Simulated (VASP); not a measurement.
# SnS: molecular dynamics at constant energy

SnS, Pnma (no. 62), 8 atoms in the cell. PBE, molecular dynamics; PAW potentials Sn, S (PBE set).

Ensemble: NVE; Starting temperature (K): 1000.

## Input

INCAR:
```
ALGO = Normal
EDIFF = 1E-6
ENCUT = 260
GGA = PE
IBRION = 0
ISIF = 2
ISMEAR = 0
ISYM = 0
KPAR = 2
LASPH = True
LCHARG = False
LREAL = Auto
LWAVE = False
MDALGO = 2
NELM = 60
NELMIN = 4
NSW = 60
POTIM = 2.0
PREC = Normal
RANDOM_SEED = 352061 0 0
SIGMA = 0.05
SMASS = -3
TEBEG = 1000
```

KPOINTS:
```
k-points
0
Gamma
  1 3 3
```

POSCAR:
```
SnS
1.0
   11.2000000000      0.0000000000      0.0000000000
    0.0000000000      3.9870000000      0.0000000000
    0.0000000000      0.0000000000      4.3340000000
Sn S
4 4
Direct
    0.8806000000      0.7500000000      0.8802000000
    0.6194000000      0.2500000000      0.3802000000
    0.3806000000      0.7500000000      0.6198000000
    0.1194000000      0.2500000000      0.1198000000
    0.1492000000      0.7500000000      0.5207000000
    0.3508000000      0.2500000000      0.0207000000
    0.6492000000      0.7500000000      0.9793000000
    0.8508000000      0.2500000000      0.4793000000
```

Commands:
```
cat potpaw_PBE.64/Sn/POTCAR potpaw_PBE.64/S/POTCAR > POTCAR
mpirun -np 2 vasp_std > vasp.out
```

## Result

- Rise of the mean potential energy above the start (meV/atom): 58.6
- Mean temperature (K): 481
- Standard error of the mean temperature (K): 93.8
- Electronic steps per ionic step after the first: 4.1

Course of the run:

| Time (fs) | Temperature (K) | Potential energy less the first (meV/atom) |
|---|---|---|
| 2 | 998 | 0.0 |
| 12 | 866 | 15.0 |
| 20 | 658 | 38.6 |
| 30 | 399 | 68.0 |
| 38 | 265 | 83.1 |
| 48 | 221 | 88.1 |
| 56 | 260 | 83.7 |
| 66 | 342 | 74.4 |
| 74 | 401 | 67.7 |
| 84 | 453 | 61.9 |
| 92 | 481 | 58.6 |
| 102 | 517 | 54.6 |
| 110 | 538 | 52.2 |
| 120 | 512 | 55.1 |

The mean temperature lies below the starting 1000 K, since the atoms start on their sites and part of their kinetic energy turns into potential energy.

REPORT:
```
MDALGO =   2
               SCALING =       0
                 CNEXP =     9.000   14.000
           RANDOM_SEED =            352061                0                0

   original number of atomic DOF:         21
   number of independent constraints:      0
   number of active DOF:                  21

========================================
         MD step No.       1
========================================

  Atomic velocities initialized by STEP_tb

  >Energies
                    E_tot             E_pot             E_kin               EPS                ES
   e_b>   -0.34051918E+02   -0.34955312E+02    0.90339383E+00    0.00000000E+00    0.00000000E+00

  >Temperature
               T_sim     T_inst
   tmprt>   1000.000    998.418

  >Thermostat:
           s(n+1) sdot(n+1)      s(n)   sdot(n)        Qs
   s_b>   0.00000   0.00000   0.00000   0.00000  -3.00000

           RANDOM_SEED =            352061               48                0

[... steps left out ...]

========================================
         MD step No.      60
========================================

  >Energies
                    E_tot             E_pot             E_kin               EPS                ES
   e_b>   -0.34051520E+02   -0.34514808E+02    0.46328804E+00    0.00000000E+00    0.00000000E+00

  >Temperature
               T_sim     T_inst
   tmprt>   1000.000    512.019

  >Thermostat:
           s(n+1) sdot(n+1)      s(n)   sdot(n)        Qs
   s_b>   0.00000   0.00000   0.00000   0.00000  -3.00000

           RANDOM_SEED =            352061               48                0
```

OSZICAR:
```
N       E                     dE             d eps       ncg     rms          rms(c)
DAV:   1     0.135334769075E+03    0.13533E+03   -0.10834E+04   250   0.756E+02
DAV:   2    -0.233769268129E+02   -0.15871E+03   -0.15571E+03   322   0.166E+02
DAV:   3    -0.361194121605E+02   -0.12742E+02   -0.12646E+02   323   0.522E+01
DAV:   4    -0.363949105944E+02   -0.27550E+00   -0.27513E+00   316   0.831E+00
DAV:   5    -0.364006088656E+02   -0.56983E-02   -0.56957E-02   348   0.118E+00    0.118E+01
DAV:   6    -0.349942380373E+02    0.14064E+01   -0.42507E+00   283   0.782E+00    0.851E+00
DAV:   7    -0.349685220295E+02    0.25716E-01   -0.10493E+00   356   0.394E+00    0.312E+00
DAV:   8    -0.349552853638E+02    0.13237E-01   -0.13927E-01   308   0.150E+00    0.406E-01
DAV:   9    -0.349550231991E+02    0.26216E-03   -0.14077E-02   324   0.594E-01    0.165E-01
DAV:  10    -0.349552071440E+02   -0.18394E-03   -0.75916E-04   316   0.135E-01    0.998E-02
DAV:  11    -0.349553223063E+02   -0.11516E-03   -0.58525E-04   364   0.111E-01    0.422E-02
DAV:  12    -0.349553097775E+02    0.12529E-04   -0.61141E-05   300   0.349E-02    0.146E-02
[... left out ...]
     58 T=   532. E= -.34051416E+02 F= -.34532895E+02 E0= -.34532895E+02  EK= 0.48148E+00 SP= 0.00E+00 SK= 0.00E+00
     59 T=   524. E= -.34051475E+02 F= -.34525463E+02 E0= -.34525463E+02  EK= 0.47399E+00 SP= 0.00E+00 SK= 0.00E+00
[... last step whole ...]
       N       E                     dE             d eps       ncg     rms          rms(c)
DAV:   1    -0.345147941522E+02    0.10669E-01   -0.10490E-02   435   0.148E+00    0.920E-03
DAV:   2    -0.345148084098E+02   -0.14258E-04   -0.18118E-04   264   0.591E-02    0.114E-02
DAV:   3    -0.345148084936E+02   -0.83854E-07   -0.27399E-06   275   0.868E-03    0.773E-03
DAV:   4    -0.345148083273E+02    0.16627E-06   -0.34827E-07   142   0.329E-03
     60 T=   512. E= -.34051520E+02 F= -.34514808E+02 E0= -.34514808E+02  EK= 0.46329E+00 SP= 0.00E+00 SK= 0.00E+00
```

Limits: 120 fs of 8 atoms are too short for converged averages; the cell is only 4.0 Å across, so each atom moves in step with near copies of itself.

VASP 6.6.1 took 135 s on 2 cores (AMD EPYC 7R13 (Zen 3)), a shared host.
